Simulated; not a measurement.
The system is Si.

```xyz
2
Lattice="0.0000 2.7219 2.7219 2.7219 0.0000 2.7219 2.7219 2.7219 0.0000" Properties=species:S:1:pos:R:3 pbc="T T T"
Si    2.7219    2.7219    2.7219
Si    4.0828    4.0828    4.0828
```

Base run:

* Program: an electronic-structure code
* Functional: PBE
* Potentials or basis: all-electron LAPW, scalar-relativistic
* Cutoff: 218 eV (chosen from the basis error)
* Basis error allowed: 0.001 eV/atom
* k mesh: 8 × 8 × 8
* Occupations: gaussian, width 0.028 eV
* Spin: no spin polarisation

Its results: band gap on the k mesh 0.63 eV, indirect (least direct gap 2.56 eV); pressure 1.3 GPa.

The run is repeated on the same cell with these changes: functional from PBE to r2SCAN; occupations from gaussian, width 0.028 eV to fermi-dirac, width 0.05 eV. What comes out?

Band gap on the k mesh 0.81 eV, indirect (least direct gap 2.74 eV); pressure 0.0 GPa.

A k mesh can miss the band edges.

Wall times with 2 atoms in the input: PBE single point, 0.95 s; r2SCAN band structure, 2.2 s. They ran on one thread of AMD EPYC 9R45 (Zen 5). Each time covers all that its run computed. The hosts were shared with other jobs. The program was a development build.
